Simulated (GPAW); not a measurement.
Runs of GPAW 26.7.0 on SrNbO3. The structure is cubic, space group Pm-3m (No. 221). Conventional cell: a = 4.070 Å, b = 4.070 Å, c = 4.070 Å, α = 90.00°, β = 90.00°, γ = 90.00°. Around Nb (site symmetry m-3m) lie 6 O at 2.03 Å. Around Sr (site symmetry m-3m) lie 12 O at 2.88 Å. O (site symmetry 4/mmm) has 2 Nb at 2.03 Å as nearest neighbours. The cell comes from a database or a generator and needn't be the stable form of this composition.

| task | level | potentials or basis | spin | cell | k mesh | optimizer | fmax | max steps | convergence | band path | gap on the mesh (eV) | pressure (GPa) | relaxed volume (Å³/atom) |
| --- | --- | --- | --- | --- | --- | --- | --- | --- | --- | --- | --- | --- | --- |
| relaxation of cell and atoms | PBEsol+D4 | PAW data sets generated in the run's folder for this functional, pw | off | relaxed | 6 × 6 × 6 | BFGS | 0.02 eV/Å | 60 | density=1e-05 forces=0.0001 | - | none | 0.0 | (a) |
| band structure | PBEsol | PAW data sets generated in the run's folder for this functional, pw | SOC, no magnetisation | as given | 7 × 7 × 7 | - | - | - | - | GXMGRX,MR | - | -7.6 | - |
| band structure | PBEsol | PAW data sets generated in the run's folder for this functional, pw | off | as given | 7 × 7 × 7 | - | - | - | - | GXMGRX,MR | - | -7.6 | - |
| relaxation of cell and atoms | PBEsol+D3 | PAW data sets generated in the run's folder for this functional, pw | off | relaxed | 6 × 6 × 6 | BFGS | 0.02 eV/Å | 60 | density=1e-05 forces=0.0001 | - | none | 0.0 | 12.81 |
| relaxation of cell and atoms | PBEsol | PAW data sets generated in the run's folder for this functional, pw | off | relaxed | 6 × 6 × 6 | BFGS | 0.02 eV/Å | 60 | density=1e-05 forces=0.0001 | - | none | 0.0 | (b) |
| relaxation of cell and atoms | PBEsol+D3(BJ)+ATM | PAW data sets generated in the run's folder for this functional, pw | off | relaxed | 6 × 6 × 6 | BFGS | 0.02 eV/Å | 60 | density=1e-05 forces=0.0001 | - | none | 0.0 | 12.71 |
| relaxation of cell and atoms | PBEsol+D3(BJ) | PAW data sets generated in the run's folder for this functional, pw | off | relaxed | 6 × 6 × 6 | BFGS | 0.02 eV/Å | 60 | density=1e-05 forces=0.0001 | - | none | -0.1 | 12.68 |

Alike in all rows: cutoff (eV) 800; smearing fermi-dirac 0.05 eV.

Problem. Fill in the values left out.

Solution. (a) 12.80; (b) 12.90.

Caveats: an odd number of electrons without spin polarisation forces a metal (some runs); a magnetic or distorted state may lie lower (some runs); the real-space grid changes only in steps as the cell moves (some runs); pairwise dispersion overbinds metals, which lowers pressure and volume (some runs); spin-orbit coupling was added after a scalar SCF, so levels and gaps hold it while energy, forces, pressure and moments don't (some runs); this program's spin-orbit splittings come out too wide for heavy elements (some runs).

A k mesh can miss the band edges, and rows without SOC leave out spin-orbit coupling on Nb, Sr.

A gap of «none» marks a metal or a gap under the smearing width.

Run times: 7 timed runs behind this (inputs of 5 atoms) took 2.5 to 4.4 min of wall time each (median 4.1 min), on one thread of AMD EPYC 7R43 (Zen 3) or Arm Neoverse V2. For example: PBEsol band structure (2 runs), 2.5 min each; PBEsol cell relaxation, 3.3 min; PBEsol+D4 cell relaxation, 4.1 min; PBEsol+D3(BJ) cell relaxation, 4.2 min; PBEsol+D3 cell relaxation, 4.4 min. This isn't a like-for-like benchmark. The hosts were shared, so the times are rough.
